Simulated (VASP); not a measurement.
# GaSb (Immm) in VASP: further runs

One crystal, GaSb, is run at these levels: PBE, PBEsol; tasks: single point.

Everything below comes from runs of VASP 6.6.1. Logs are shortened: lines on timing, memory, paths and dates and some standing lists are left out, and cuts for length are marked.

## (1) The structure

The structure is orthorhombic, space group Immm (No. 71). The conventional cell has a = 3.112 Å, b = 5.350 Å, c = 5.787 Å, α = 90.00°, β = 90.00°, γ = 90.00°. Around Sb (site symmetry mmm) lie 6 Ga at 2.89 to 3.09 Å and 2 Sb at 3.11 Å. Ga (site symmetry mmm) is surrounded by 6 Sb at 2.89 to 3.09 Å and 2 Ga at 3.11 Å.

Measurements of this composition are mostly on another form, of space group No. 216.

## (2) Single point, PBE

Input file INCAR:

```
  PREC = Accurate
  ENCUT = 500
  EDIFF = 1E-6
  ISMEAR = 0
  SIGMA = 0.02
  LREAL = False
  LASPH = True
  NELM = 60
  ALGO = Fast
  ISIF = 2
  LWAVE = False
  LCHARG = False
  GGA = PE
  NBANDS = 21
```

Input file KPOINTS:

```
regular mesh
0
Gamma
  5 5 5
```

Input file POSCAR:

```
GaSb
1.0
   -1.5559010000      2.6750030000      2.8933130000
    1.5559010000     -2.6750030000      2.8933130000
    1.5559010000      2.6750030000     -2.8933130000
Sb Ga
1 1
Direct
    0.5000000000      0.5000000000      0.0000000000
    0.0000000000      0.0000000000      0.0000000000
```

Potentials or basis: VASP PAW PBE potentials, release 64 (Sb_d_GW, Ga_d_GW).

The run is started by

```
$ cat potpaw_PBE.64/Sb_d_GW/POTCAR potpaw_PBE.64/Ga_d_GW/POTCAR > POTCAR
$ mpirun -np 1 vasp_std > vasp.out
```

OUTCAR:

```text
PREC = Accurate
   ENCUT = 500
   EDIFF = 1E-6
   ISMEAR = 0
   LREAL = False
   LASPH = True
   NELM = 60
   ISIF = 2
   GGA = PE

 ion  position               nearest neighbor table
   1  0.500  0.500  0.000-   2 2.89   2 2.89   2 3.09   2 3.09   2 3.09   2 3.09
   2  0.000  0.000  0.000-   1 2.89   1 2.89   1 3.09   1 3.09   1 3.09   1 3.09

  LATTYP: Found a body centered orthorhombic cell.
 ALAT       =     3.1118020000
 B/A-ratio  =     1.7192629865
 C/A-ratio  =     1.8595739703

  Lattice vectors:

 A1 = (  -1.5559010000,   2.6750030000,   2.8933130000)
 A2 = (   1.5559010000,  -2.6750030000,   2.8933130000)
 A3 = (   1.5559010000,   2.6750030000,  -2.8933130000)

Analysis of symmetry for initial positions (statically):
=====================================================================
 Subroutine PRICEL returns:
 Original cell was already a primitive cell.

 Routine SETGRP: Setting up the symmetry group for a
 body centered orthorhombic supercell.

 Subroutine GETGRP returns: Found  8 space group operations
 (whereof  8 operations were pure point group operations)
 out of a pool of  8 trial point group operations.

The static configuration has the point symmetry D_2h.

Analysis of symmetry for dynamics (positions and initial velocities):
=====================================================================
 Subroutine PRICEL returns:
 Original cell was already a primitive cell.

 Routine SETGRP: Setting up the symmetry group for a
 body centered orthorhombic supercell.

 Subroutine GETGRP returns: Found  8 space group operations
 (whereof  8 operations were pure point group operations)
 out of a pool of  8 trial point group operations.

The dynamic configuration has the point symmetry D_2h.

 Subroutine INISYM returns: Found  8 space group operations
 (whereof  8 operations are pure point group operations),
 and found     1 'primitive' translations

----------------------------------------------------------------------------------------

                                     Primitive cell

  volume of cell :      48.1683

  direct lattice vectors                    reciprocal lattice vectors
    -1.555901000  2.675003000  2.893313000     0.000000000  0.186915678  0.172812274
     1.555901000 -2.675003000  2.893313000     0.321357207  0.000000000  0.172812274
     1.555901000  2.675003000 -2.893313000     0.321357207  0.186915678  0.000000000

  length of vectors
[... 80 lines left out ...]
   ENCUT  =  500.0 eV  36.75 Ry    6.06 a.u.   7.72  7.72  7.72*2*pi/ulx,y,z
   NELM   =     60;   NELMIN=  2; NELMDL= -5     # of ELM steps
   EDIFF  = 0.1E-05   stopping-criterion for ELM
   LREAL  =      F    real-space projection
   EDIFFG = 0.1E-04   stopping-criterion for IOM
   NSW    =      0    number of steps for IOM
   IBRION =     -1    ionic relax: 0-MD 1-quasi-New 2-CG
   NFREE  =      0    steps in history (QN), initial steepest desc. (CG)
   ISIF   =      2    stress and relaxation
   ISYM   =      2    0-nonsym 1-usesym 2-fastsym
   POTIM  = 0.5000    time-step for ionic-motion
   TEBEG  =    0.0;   TEEND  =   0.0 temperature during run
   PSTRESS=    0.0 pullay stress
   NELECT =      28.0000    total number of electrons
   NUPDOWN=      -1.0000    fix difference up-down
   EMIN   =  10.00;   EMAX   =-10.00  energy-range for DOS
   EFERMI =   0.00;   METHOD = LEGACY
   ISMEAR =     0;   SIGMA  =   0.02  broadening in eV -4-tet -1-fermi 0-gaus
   EFERMI_NEDOS =   21; number of points for ismear=-14 and -15
   IALGO  =     68    algorithm
   IMIX   =      4    mixing-type and parameters
     AMIX     =   0.40;   BMIX     =  1.00
     AMIX_MAG =   1.60;   BMIX_MAG =  1.00
  volume/ion in A,a.u.               =      24.08       162.53
  Fermi-wavevector in a.u.,A,eV,Ry     =   1.366282  2.581898 25.398350  1.866726
  Thomas-Fermi vector in A             =   2.492436
   LORBIT       =      0    0 simple, 1 ext, 2 COOP (PROOUT), +10 PAW based schemes
   GGA     = PE    functional components
   LHFCALC =     F    Hartree Fock is set to
   AEXX    =    0.0000 exact exchange contribution
   IVDW    =     0    specifies the selected vdW correction
   LEPSILON=     F    determine dielectric tensor
   LRPA    =     F    only Hartree local field effects (RPA)
 non-spin polarized calculation
 RMM-DIIS sequential band-by-band and
 Gauss-broadening in eV      SIGMA  =   0.02
  energy-cutoff  :      500.00
  volume of cell :       48.17
 maximum number of plane-waves:      1236
   NGX = 15   NGY = 15   NGZ = 15

 number of electron      27.9999981 magnetization

 Free energy of the ion-electron system (eV)
  ---------------------------------------------------
  ext. energy  EPLUGINS =         0.00000000
  ---------------------------------------------------
  free energy    TOTEN  =        -6.87884098 eV

  energy without entropy =       -6.87820165  energy(sigma->0) =       -6.87852131

 E-fermi :   5.2146     XC(G=0): -10.5672

 val. band max:        5.2067890737   @ k =  -0.2000  -0.4000   0.2000
 cond. band min:       5.3664882398   @ k =   0.0000   0.2000   0.0000
 fundamental gap:      0.1596991662
 Fermi energy:         5.2146383791

 k-point     1 :       0.0000    0.0000    0.0000
  band No.  band energies     occupation
      1     -23.8484      2.00000
      2     -23.7265      2.00000
      3     -23.7219      2.00000
      4     -23.7088      2.00000
      5     -23.7082      2.00000
      6      -9.5932      2.00000
[... 565 lines left out ...]
     20      13.9375      0.00000
     21      17.8675      0.00000

 [... further k-points ...]

------------------------ aborting loop because EDIFF is reached ----------------------------------------

  FORCE on cell =-STRESS in cart. coord.  units (eV):
  Direction    XX          YY          ZZ          XY          YZ          ZX
  --------------------------------------------------------------------------------------
  -------------------------------------------------------------------------------------
  Total        0.8007092     -0.5962732     -0.3767708     -0.0000000      0.0000000      0.0000000
  in kB       26.6332264    -19.8332653    -12.5321681     -0.0000000      0.0000000      0.0000000
  external PRESSURE =      -1.9107357 kB  Pullay stress =       0.0000000 kB

 VOLUME and BASIS-vectors are now :
 -----------------------------------------------------------------------------
  energy-cutoff  :      500.00
  volume of cell :       48.17
      direct lattice vectors                 reciprocal lattice vectors
    -1.555901000  2.675003000  2.893313000     0.000000000  0.186915678  0.172812274
     1.555901000 -2.675003000  2.893313000     0.321357207  0.000000000  0.172812274
     1.555901000  2.675003000 -2.893313000     0.321357207  0.186915678  0.000000000

 POSITION                                       TOTAL-FORCE (eV/Angst)
 -----------------------------------------------------------------------------------
      0.00000      0.00000      2.89331         0.000000      0.000000      0.000000
      0.00000      0.00000      0.00000        -0.000000      0.000000      0.000000
 -----------------------------------------------------------------------------------
    total drift:                               -0.000000      0.000000     -0.000000

  FREE ENERGIE OF THE ION-ELECTRON SYSTEM (eV)
  ---------------------------------------------------
  free  energy   TOTEN  =        -6.8788409773 eV

  energy  without entropy=       -6.8782016453  energy(sigma->0) =       -6.87852131
```

OSZICAR:

```text
N       E                     dE             d eps       ncg     rms          rms(c)
DAV:   1     0.218822632135E+03    0.21882E+03   -0.12130E+04  1573   0.126E+04
DAV:   2     0.138051317468E+02   -0.20502E+03   -0.19978E+03  1932   0.125E+03
DAV:   3    -0.600217384212E+01   -0.19807E+02   -0.19732E+02  1877   0.180E+02
[... 18 lines left out ...]
RMM:  22    -0.687883942241E+01   -0.88528E-06   -0.16594E-05  1655   0.251E-01    0.181E-02
RMM:  23    -0.687884000509E+01   -0.58268E-06   -0.13178E-05  1626   0.230E-01    0.157E-02
RMM:  24    -0.687884037245E+01   -0.36735E-06   -0.11767E-05  1590   0.221E-01    0.141E-02
RMM:  25    -0.687884074092E+01   -0.36847E-06   -0.11312E-05  1630   0.215E-01    0.103E-02
RMM:  26    -0.687884097726E+01   -0.23634E-06   -0.94577E-06  1615   0.202E-01
   1 F= -.68788410E+01 E0= -.68785213E+01  d E =-.639332E-03
```

Run time: 44 s. Hardware: 1 thread of Intel Xeon Platinum 8559C (Emerald Rapids), shared host; peak memory 0.2 GiB.

What came out:

```
Free energy            : -6.8788 eV
Pressure               : -0.2 GPa
Band gap on the k mesh : none (metal or under the smearing width)
```

Caveat: the k mesh is coarse (spacing up to 0.47 Å⁻¹), so the values aren't converged; the cutoff is under 1.25 times the usual one of these potentials, so pressure, stress and relaxed cells hold a basis-set (Pulay) error.

## (3) Single point, PBEsol (grid = ENCUT=400 dk=1.6 cell=2x2x1 ISMEAR=0 SIGMA=0.05 LREAL=Auto EDIFF=1e-06)

Input file INCAR:

```
SYSTEM = GaSb
PREC     = Accurate       ! precision mode
ENCUT    = 400            ! plane-wave cutoff, eV
EDIFF    = 1E-6           ! SCF threshold, eV
ISMEAR   = 0              ! smearing method
SIGMA    = 0.05           ! smearing width, eV
LREAL    = Auto         
LASPH    = .TRUE.         ! aspherical terms in the spheres
NELM     = 120            ! most SCF steps
ALGO     = Fast           ! electronic algorithm
ISIF     = 2              ! what is computed and relaxed
LWAVE    = .FALSE.        ! write WAVECAR
LCHARG   = .FALSE.        ! write CHGCAR
GGA      = PS             ! functional
NBANDS   = 44             ! bands
```

Input file KPOINTS:

```
Automatic mesh
0
G
  1 1 2
  0 0 0
```

Input file POSCAR:

```
GaSb
1.0
   -3.1118020000      5.3500060000      5.7866260000
    3.1118020000     -5.3500060000      5.7866260000
    1.5559010000      2.6750030000     -2.8933130000
Sb Ga
4 4
Direct
    0.2500000000      0.2500000000      0.0000000000
    0.2500000000      0.7500000000      0.0000000000
    0.7500000000      0.2500000000      0.0000000000
    0.7500000000      0.7500000000      0.0000000000
    0.0000000000      0.0000000000      0.0000000000
    0.0000000000      0.5000000000      0.0000000000
    0.5000000000      0.0000000000      0.0000000000
    0.5000000000      0.5000000000      0.0000000000
```

Potentials or basis: VASP PAW PBE potentials, release 64 (Sb, Ga_d).

The run is started by

```
$ cat potpaw_PBE.64/Sb/POTCAR potpaw_PBE.64/Ga_d/POTCAR > POTCAR
$ mpirun -np 1 vasp_std > vasp.out
```

Wall time 19 s (1 thread of Intel Xeon 6975P-C (Granite Rapids), shared host); peak memory 0.27 GiB.

The run converged, but some of its settings lie outside the range that counts as converged, so its numbers aren't taken as properties of the crystal.

What came out:

```
Free energy            : -31.5448 eV
Pressure               : -0.4 GPa
Band gap on the k mesh : 0.03 eV
```

Caveat: the k mesh is coarse (spacing up to 1.17 Å⁻¹), so the values aren't converged; the PAW data sets were made with another functional, which shifts forces and pressure a little; spin-orbit coupling is left out, which moves the levels of the heavy elements; an odd mesh through Γ misses points on the zone boundary, where band edges often lie.

## (4) Single point, PBEsol (grid = ENCUT=400 dk=0.9 cell=2x2x1 ISMEAR=0 SIGMA=0.05 LREAL=Auto EDIFF=1e-06)

INCAR is that of step 3.

Input file KPOINTS:

```
Automatic mesh
0
G
  1 2 3
  0 0 0
```

POSCAR is that of step 3.

The run is started by

```
$ cat potpaw_PBE.64/Sb/POTCAR potpaw_PBE.64/Ga_d/POTCAR > POTCAR
$ mpirun -np 1 vasp_std > vasp.out
```

It took 26 s on 1 thread of Intel Xeon 6975P-C (Granite Rapids), shared host; peak memory 0.27 GiB.

These settings aren't checked as converged: the numbers below hold their error.

Results:

```yaml
Free_energy: -30.0201 eV
Pressure: -1.5 GPa
Band_gap_on_the_k_mesh: none (metal or under the smearing width)
```

Caveat: the k mesh is coarse (spacing up to 0.80 Å⁻¹), so the values aren't converged; the PAW data sets were made with another functional, which shifts forces and pressure a little.
